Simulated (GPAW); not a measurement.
AlRh in GPAW: convergence with plane-wave cutoff (eV)

The system is AlRh.

```
CELL_PARAMETERS angstrom
2.97732 0.00000 0.00000
0.00000 2.97732 0.00000
0.00000 0.00000 2.97732
ATOMIC_POSITIONS crystal
Rh 0.50000 0.50000 0.50000
Al 0.00000 0.00000 0.00000
```

The cell comes from a database or a generator and needn't be the stable form of this composition.

```yaml
Program: GPAW 26.7.0
Task: convergence study
Functional: r2SCAN
Potentials_or_basis: GPAW PAW data sets (gpaw-data 1.2.1)
Cutoff: 200 eV
Basis: pw
k_mesh: 9 × 9 × 9
Occupations: fermi-dirac, width 0.05 eV
Spin: no spin polarisation
```

These are the settings of the first run; the series varies plane-wave cutoff (eV), with any setting tied to it.

Hardware: 1 thread of Arm Neoverse V2, with other jobs on the host.

Problem. The values tried are 200, 250, 300, 350, 400, 500, 600, 800, 1000, loosest first. From which on does the energy stay within 1 meV/atom of the tightest run that finished?

Solution. From 600 on.

```tsv
plane-wave cutoff (eV)	energy less the tightest run, at zero smearing (meV/atom)	pressure (GPa)	SCF cycles	CPU time (s)	peak memory (GiB)
200	321.29	-0.58	10	8.9	0.23
250	248.93	-0.49	10	9.7	0.24
300	143.63	-2.36	10	10	0.24
350	61.72	-0.98	10	13	0.24
400	20.79	0.96	10	14	0.25
500	2.35	2.47	10	16	0.25
600	0.81	2.60	10	30	0.26
800	0.17	2.63	10	27	0.27
1000	0.00	2.64	10	58	0.3
```

Against the tightest run, the pressure stays within 0.1 GPa from 600 on. The tightest run that finished is the yardstick and may itself not be fully converged.

Caveat, for the tightest run too: the PAW data sets were made with another functional, which shifts forces and pressure a little.
